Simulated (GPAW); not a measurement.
# C (Fd-3m) in GPAW: notebook

One crystal, C, is run at these levels: BLYP, PBE; tasks: relaxation of cell and atoms, single point.

Everything below comes from runs of GPAW 26.7.0. Logs are shortened: lines on timing, memory, paths and dates and some standing lists are left out, and cuts for length are marked. The log counts tension as positive stress, the text compression.

## 1. Starting point

Symmetry: Fd-3m, No. 227, cubic system. Conventional cell: a = 3.567 Å, b = 3.567 Å, c = 3.567 Å, α = 90.00°, β = 90.00°, γ = 90.00°. Around C (site symmetry -43m) lie 4 C at 1.54 Å.

This isn't the form of C at room conditions, which is graphite.

## 2. Relaxation of cell and atoms, BLYP

The input, run.py:

```python
from ase.filters import FrechetCellFilter
from ase.io import read, write
from ase.optimize import BFGS
from gpaw import GPAW, PW, setup_paths

setup_paths.insert(0, '.')

atoms = read('C.xyz')

calc = GPAW(mode=PW(800),
            xc='BLYP',
            kpts={'size': (13, 13, 13), 'gamma': True},
            occupations={'name': 'fermi-dirac', 'width': 0.05},
            nbands=11,
            convergence={'density': 1e-05, 'forces': 0.0001},
            eigensolver='davidson',
            maxiter=150,
            txt='gpaw.txt')
atoms.calc = calc
opt = BFGS(FrechetCellFilter(atoms), trajectory='relax.traj', logfile='-')
done = opt.run(fmax=0.02, steps=40)
calc.write('gs.gpw')
write('result.traj', atoms)
print('Converged:', done)
print('Cell:', atoms.cell.cellpar().round(4))
print('Volume:', round(atoms.get_volume(), 4))
print(atoms.get_scaled_positions().round(5))
```

The input, C.xyz:

```xyz
2
Lattice="0.0000000000 1.7833700000 1.7833700000 1.7833700000 0.0000000000 1.7833700000 1.7833700000 1.7833700000 0.0000000000" Properties=species:S:1:pos:R:3 pbc="T T T"
C      2.6750550000      2.6750550000      2.6750550000
C      1.7833700000      1.7833700000      1.7833700000
```

Potentials or basis: PAW data sets generated in the run's folder for this functional, pw.

Command:

```
$ gpaw-setup -f BLYP C
$ OMP_NUM_THREADS=1 python run.py
```

gpaw.txt:

```text
__  _  _
 | _ |_)|_||  |
 |__||  | ||/\| - 26.7.0

Input parameters:
  mode=PW(ecut=800.0),
  convergence={'density': 1e-05, 'forces': 0.0001},
  eigensolver=Davidson(niter=2),
  kpts=MonkhorstPack(size=(13, 13, 13), gamma=True),
  maxiter=150,
  nbands=11,
  occupations=Occupations(name='fermi-dirac', width=0.05),
  xc=XC(name='BLYP')

Diagonalizing LCAO Hamiltonian
Converting LCAO to pw mode

          C
       C

Atoms  # Å, Bohr magnetons
|   | symbol |        x |        y |        z |    initial magnetic moments |
|---|--------|----------|----------|----------|-----------------------------|
| 0 |      C | 2.675055 | 2.675055 | 2.675055 | ( 0.0000,  0.0000,  0.0000) |
| 1 |      C | 1.783370 | 1.783370 | 1.783370 | ( 0.0000,  0.0000,  0.0000) |

Unit cell  # Å
| periodic |        x |        y |        z |  lengths |    angles |
|----------|----------|----------|----------|----------|-----------|
|      yes | 0.000000 | 1.783370 | 1.783370 | 2.522066 | 60.000000 |
|      yes | 1.783370 | 0.000000 | 1.783370 | 2.522066 | 60.000000 |
|      yes | 1.783370 | 1.783370 | 0.000000 | 2.522066 | 60.000000 |

Number of symmetries: 24
Symmetry operations  # r_c * U_cc + t_c -> r_c
|    | kind |            matrix            |
|----|------|------------------------------|
|  0 |  E   |  1, 0, 0,  0, 1, 0,  0, 0, 1 |
|  1 |  σ   |  1, 0, 0,  0, 0, 1,  0, 1, 0 |
|  2 |  σ   |  1, 0,-1,  0, 1,-1,  0, 0,-1 |
|  3 |  C3  |  1, 0,-1,  0, 0,-1,  0, 1,-1 |
|  4 |  C3  |  1,-1, 0,  0,-1, 1,  0,-1, 0 |
|  5 |  σ   |  1,-1, 0,  0,-1, 0,  0,-1, 1 |
|  6 |  σ   |  0, 1, 0,  1, 0, 0,  0, 0, 1 |
|  7 |  C3  |  0, 1, 0,  0, 0, 1,  1, 0, 0 |
|  8 |  C2  |  0, 1,-1,  1, 0,-1,  0, 0,-1 |
|  9 |  S4  |  0, 1,-1,  0, 0,-1,  1, 0,-1 |
| 10 |  C3  |  0, 0, 1,  1, 0, 0,  0, 1, 0 |
| 11 |  σ   |  0, 0, 1,  0, 1, 0,  1, 0, 0 |
| 12 |  S4  |  0, 0,-1,  1, 0,-1,  0, 1,-1 |
| 13 |  C3  |  0, 0,-1,  0, 1,-1,  1, 0,-1 |
| 14 |  S4  |  0,-1, 1,  1,-1, 0,  0,-1, 0 |
| 15 |  C2  |  0,-1, 1,  0,-1, 0,  1,-1, 0 |
| 16 |  C3  |  0,-1, 0,  1,-1, 0,  0,-1, 1 |
| 17 |  S4  |  0,-1, 0,  0,-1, 1,  1,-1, 0 |
| 18 |  S4  | -1, 1, 0, -1, 0, 1, -1, 0, 0 |
| 19 |  C3  | -1, 1, 0, -1, 0, 0, -1, 0, 1 |
| 20 |  C3  | -1, 0, 1, -1, 1, 0, -1, 0, 0 |
| 21 |  S4  | -1, 0, 1, -1, 0, 0, -1, 1, 0 |
[... 100 lines left out ...]
xc functional:
  name: BLYP with 2 nearest neighbor stencil

convergence criteria:
- Maximum integral of absolute [dens]ity change: 1e-05 electrons / valence electron
- Maximum change in the atomic [forces] across last 2 cycles: 0.0001 eV/Ang OR
Maximum error relative to the maximum force is below inf
- Maximum [total energy] change in last 3 cyles: 0.0005 eV / valence electron
- Maximum integral of absolute [eigenst]ate change: 4e-08 eV^2 / valence electron
maximum number of iterations: 150

SCF iterations
|iter     | |      energy | eigst |  dens |force |
|---------|-|-------------|-------|-------|------|
|iter:   1| |  -17.242894 | +0.22 |       |      |
|iter:   2| |  -17.169098 | -2.51 | -0.78 |      |
|iter:   3| |  -16.679670 | -1.31 | -0.80 |      |
|iter:   4| |  -16.681415 | -2.61 | -1.50 |      |
|iter:   5| |  -16.682297c| -4.37 | -2.11 |      |
|iter:   6| |  -16.682297c| -5.94 | -3.43 |      |
|iter:   7| |  -16.682297c| -7.49c| -4.05 |      |
|iter:   8| |  -16.682297c| -9.25c| -5.43c|      |
|iter:   9| |  -16.682297c|-10.73c| -5.87c|-15.77c|

Converged in 9 steps
Energy contributions relative to reference atoms: (reference = -2058.132131)

Energy contributions:
  Kinetic:          18.402525
  Coulomb:         -17.045409
  Zero:              0.041037
  External:          0.000000
  Xc:              -18.080450
  Entropy:           0.000000
  Spinorbit:         0.000000
  ----------------------------
  Free energy:     -16.682297
  Extrapolated:    -16.682297

dipole moment: (2.107670, 2.107670, 2.107670)  # |e|*Ang
[... 24 lines left out ...]
Stress tensor  # eV/Ang^3
|         x |         y |         z |
|-----------|-----------|-----------|
| -0.066139 |  0.000000 |  0.000000 |
|  0.000000 | -0.066139 | -0.000000 |
|  0.000000 | -0.000000 | -0.066139 |

Forces  # eV/Ang
|        x |        y |        z |
|----------|----------|----------|
|  0.00000 | -0.00000 | -0.00000 |  # C    0
| -0.00000 | -0.00000 | -0.00000 |  # C    1

Interpolating wave functions to new cell

          C
       C

Atoms  # Å, Bohr magnetons
|   | symbol |        x |        y |        z |    initial magnetic moments |
|---|--------|----------|----------|----------|-----------------------------|
| 0 |      C | 2.682232 | 2.682232 | 2.682232 | ( 0.0000,  0.0000,  0.0000) |
| 1 |      C | 1.788155 | 1.788155 | 1.788155 | ( 0.0000,  0.0000,  0.0000) |

Unit cell  # Å
| periodic |         x |         y |         z |  lengths |    angles |
|----------|-----------|-----------|-----------|----------|-----------|
|      yes | -0.000000 |  1.788155 |  1.788155 | 2.528833 | 60.000000 |
|      yes |  1.788155 | -0.000000 |  1.788155 | 2.528833 | 60.000000 |
|      yes |  1.788155 |  1.788155 | -0.000000 | 2.528833 | 60.000000 |

Number of symmetries: 24
Symmetry operations  # r_c * U_cc + t_c -> r_c
|    | kind |            matrix            |
|----|------|------------------------------|
|  0 |  E   |  1, 0, 0,  0, 1, 0,  0, 0, 1 |
|  1 |  σ   |  1, 0, 0,  0, 0, 1,  0, 1, 0 |
|  2 |  σ   |  1, 0,-1,  0, 1,-1,  0, 0,-1 |
|  3 |  C3  |  1, 0,-1,  0, 0,-1,  0, 1,-1 |
|  4 |  C3  |  1,-1, 0,  0,-1, 1,  0,-1, 0 |
|  5 |  σ   |  1,-1, 0,  0,-1, 0,  0,-1, 1 |
|  6 |  σ   |  0, 1, 0,  1, 0, 0,  0, 0, 1 |
|  7 |  C3  |  0, 1, 0,  0, 0, 1,  1, 0, 0 |
|  8 |  C2  |  0, 1,-1,  1, 0,-1,  0, 0,-1 |
|  9 |  S4  |  0, 1,-1,  0, 0,-1,  1, 0,-1 |
| 10 |  C3  |  0, 0, 1,  1, 0, 0,  0, 1, 0 |
| 11 |  σ   |  0, 0, 1,  0, 1, 0,  1, 0, 0 |
| 12 |  S4  |  0, 0,-1,  1, 0,-1,  0, 1,-1 |
| 13 |  C3  |  0, 0,-1,  0, 1,-1,  1, 0,-1 |
| 14 |  S4  |  0,-1, 1,  1,-1, 0,  0,-1, 0 |
| 15 |  C2  |  0,-1, 1,  0,-1, 0,  1,-1, 0 |
| 16 |  C3  |  0,-1, 0,  1,-1, 0,  0,-1, 1 |
| 17 |  S4  |  0,-1, 0,  0,-1, 1,  1,-1, 0 |
| 18 |  S4  | -1, 1, 0, -1, 0, 1, -1, 0, 0 |
| 19 |  C3  | -1, 1, 0, -1, 0, 0, -1, 0, 1 |
| 20 |  C3  | -1, 0, 1, -1, 1, 0, -1, 0, 0 |
| 21 |  S4  | -1, 0, 1, -1, 0, 0, -1, 1, 0 |
[... 100 lines left out ...]
xc functional:
  name: BLYP with 2 nearest neighbor stencil

convergence criteria:
- Maximum integral of absolute [dens]ity change: 1e-05 electrons / valence electron
- Maximum change in the atomic [forces] across last 2 cycles: 0.0001 eV/Ang OR
Maximum error relative to the maximum force is below inf
- Maximum [total energy] change in last 3 cyles: 0.0005 eV / valence electron
- Maximum integral of absolute [eigenst]ate change: 4e-08 eV^2 / valence electron
maximum number of iterations: 150

SCF iterations
|iter     | |      energy | eigst |  dens |force |
|---------|-|-------------|-------|-------|------|
|iter:   1| |  -16.688095 |       |       |      |
|iter:   2| |  -16.688067 | -5.40 | -2.52 |      |
|iter:   3| |  -16.687873c| -4.47 | -2.54 |      |
|iter:   4| |  -16.687878c| -6.05 | -3.73 |      |
|iter:   5| |  -16.687879c| -6.45 | -4.14 |      |
|iter:   6| |  -16.687879c| -8.83c| -5.21c|      |
|iter:   7| |  -16.687879c|-10.35c| -5.81c|-15.71c|

Converged in 7 steps
Energy contributions relative to reference atoms: (reference = -2058.132131)

Energy contributions:
  Kinetic:          17.634200
  Coulomb:         -16.466630
  Zero:              0.041064
  External:          0.000000
  Xc:              -17.896513
  Entropy:           0.000000
  Spinorbit:         0.000000
  ----------------------------
  Free energy:     -16.687879
  Extrapolated:    -16.687879
[... 26 lines left out ...]
Stress tensor  # eV/Ang^3
|         x |         y |         z |
|-----------|-----------|-----------|
| -0.043966 |  0.000000 |  0.000000 |
|  0.000000 | -0.043966 |  0.000000 |
|  0.000000 |  0.000000 | -0.043966 |

Forces  # eV/Ang
|        x |        y |        z |
|----------|----------|----------|
|  0.00000 |  0.00000 |  0.00000 |  # C    0
| -0.00000 | -0.00000 | -0.00000 |  # C    1

Interpolating wave functions to new cell

          C
       C

Atoms  # Å, Bohr magnetons
|   | symbol |        x |        y |        z |    initial magnetic moments |
|---|--------|----------|----------|----------|-----------------------------|
| 0 |      C | 2.696872 | 2.696872 | 2.696872 | ( 0.0000,  0.0000,  0.0000) |
| 1 |      C | 1.797915 | 1.797915 | 1.797915 | ( 0.0000,  0.0000,  0.0000) |

Unit cell  # Å
| periodic |         x |         y |         z |  lengths |    angles |
|----------|-----------|-----------|-----------|----------|-----------|
|      yes | -0.000000 |  1.797915 |  1.797915 | 2.542635 | 60.000000 |
|      yes |  1.797915 | -0.000000 |  1.797915 | 2.542635 | 60.000000 |
|      yes |  1.797915 |  1.797915 | -0.000000 | 2.542635 | 60.000000 |

Number of symmetries: 24
Symmetry operations  # r_c * U_cc + t_c -> r_c
|    | kind |            matrix            |
|----|------|------------------------------|
|  0 |  E   |  1, 0, 0,  0, 1, 0,  0, 0, 1 |
|  1 |  σ   |  1, 0, 0,  0, 0, 1,  0, 1, 0 |
|  2 |  σ   |  1, 0,-1,  0, 1,-1,  0, 0,-1 |
|  3 |  C3  |  1, 0,-1,  0, 0,-1,  0, 1,-1 |
|  4 |  C3  |  1,-1, 0,  0,-1, 1,  0,-1, 0 |
|  5 |  σ   |  1,-1, 0,  0,-1, 0,  0,-1, 1 |
|  6 |  σ   |  0, 1, 0,  1, 0, 0,  0, 0, 1 |
|  7 |  C3  |  0, 1, 0,  0, 0, 1,  1, 0, 0 |
|  8 |  C2  |  0, 1,-1,  1, 0,-1,  0, 0,-1 |
|  9 |  S4  |  0, 1,-1,  0, 0,-1,  1, 0,-1 |
| 10 |  C3  |  0, 0, 1,  1, 0, 0,  0, 1, 0 |
| 11 |  σ   |  0, 0, 1,  0, 1, 0,  1, 0, 0 |
| 12 |  S4  |  0, 0,-1,  1, 0,-1,  0, 1,-1 |
| 13 |  C3  |  0, 0,-1,  0, 1,-1,  1, 0,-1 |
| 14 |  S4  |  0,-1, 1,  1,-1, 0,  0,-1, 0 |
| 15 |  C2  |  0,-1, 1,  0,-1, 0,  1,-1, 0 |
| 16 |  C3  |  0,-1, 0,  1,-1, 0,  0,-1, 1 |
| 17 |  S4  |  0,-1, 0,  0,-1, 1,  1,-1, 0 |
| 18 |  S4  | -1, 1, 0, -1, 0, 1, -1, 0, 0 |
| 19 |  C3  | -1, 1, 0, -1, 0, 0, -1, 0, 1 |
| 20 |  C3  | -1, 0, 1, -1, 1, 0, -1, 0, 0 |
| 21 |  S4  | -1, 0, 1, -1, 0, 0, -1, 1, 0 |
[... 100 lines left out ...]
xc functional:
  name: BLYP with 2 nearest neighbor stencil

convergence criteria:
- Maximum integral of absolute [dens]ity change: 1e-05 electrons / valence electron
- Maximum change in the atomic [forces] across last 2 cycles: 0.0001 eV/Ang OR
Maximum error relative to the maximum force is below inf
- Maximum [total energy] change in last 3 cyles: 0.0005 eV / valence electron
- Maximum integral of absolute [eigenst]ate change: 4e-08 eV^2 / valence electron
maximum number of iterations: 150

SCF iterations
|iter     | |      energy | eigst |  dens |force |
|---------|-|-------------|-------|-------|------|
|iter:   1| |  -16.693898 |       |       |      |
|iter:   2| |  -16.693782 | -4.81 | -2.21 |      |
|iter:   3| |  -16.692968c| -3.85 | -2.23 |      |
|iter:   4| |  -16.692988c| -5.43 | -3.44 |      |
|iter:   5| |  -16.692995c| -5.83 | -3.82 |      |
|iter:   6| |  -16.692995c| -8.16c| -4.90 |      |
|iter:   7| |  -16.692995c| -9.73c| -5.50c|      |
|iter:   8| |  -16.692995c|-11.73c| -6.31c|-16.02c|

Converged in 8 steps
Energy contributions relative to reference atoms: (reference = -2058.132131)

Energy contributions:
  Kinetic:          16.100378
  Coulomb:         -15.308686
  Zero:              0.041266
  External:          0.000000
  Xc:              -17.525952
  Entropy:           0.000000
  Spinorbit:         0.000000
  ----------------------------
  Free energy:     -16.692995
  Extrapolated:    -16.692995

dipole moment: (2.109453, 2.109453, 2.109453)  # |e|*Ang
[... 24 lines left out ...]
Stress tensor  # eV/Ang^3
|         x |         y |         z |
|-----------|-----------|-----------|
| -0.000915 | -0.000000 | -0.000000 |
| -0.000000 | -0.000915 | -0.000000 |
| -0.000000 | -0.000000 | -0.000915 |

Forces  # eV/Ang
|        x |        y |        z |
|----------|----------|----------|
|  0.00000 |  0.00000 |  0.00000 |  # C    0
| -0.00000 | -0.00000 | -0.00000 |  # C    1

# Writing to gs.gpw (mode='')
```

Wall time 34 s (1 thread of Arm Neoverse V1, shared host); peak memory 0.16 GiB.

Results:

```
Free energy                            : -16.6930 eV
Relaxed volume                         : 5.81 Å³/atom
Relaxed cell                           : a = 2.543 Å, b = 2.543 Å, c = 2.543 Å, α = 60.00°, β = 60.00°, γ = 60.00°
Space group after relaxing (to 0.05 Å) : Fd-3m (No. 227)
Energy gained by relaxing              : 5.3 meV/atom
Ionic steps                            : 3
Pressure after relaxing                : 0.1 GPa
Band gap on the k mesh                 : 4.40 eV, indirect (least direct gap 5.67 eV)
```

The path:
```csv
step,energy change (eV),largest force (eV/Å),pressure (GPa),volume (Å³)
1,0.0000,0.0000,10.60,11.34
2,-0.0056,0.0000,7.04,11.44
3,-0.0107,0.0000,0.15,11.62
```

Final structure:
```cif
data_structure
_symmetry_space_group_name_H-M 'P 1'
_symmetry_Int_Tables_number 1
_cell_length_a 2.5426
_cell_length_b 2.5426
_cell_length_c 2.5426
_cell_angle_alpha 60.000
_cell_angle_beta 60.000
_cell_angle_gamma 60.000
_cell_volume 11.62
loop_
_atom_site_label
_atom_site_type_symbol
_atom_site_fract_x
_atom_site_fract_y
_atom_site_fract_z
_atom_site_occupancy
C1 C 0.75000 0.75000 0.75000 1
C2 C 0.50000 0.50000 0.50000 1
```

Levels at points of the mesh, in eV from the valence-band top:
```
           k point  band 1  band 2  band 3  band 4  band 5  band 6  band 7
(0.00, 0.00, 0.00)  -20.88    0.00    0.00    0.00    5.67    5.67    5.67
```

Caveat: the real-space grid changes only in steps as the cell moves; an odd mesh through Γ misses points on the zone boundary, where band edges often lie.

(Continued in part 2 of 2.)
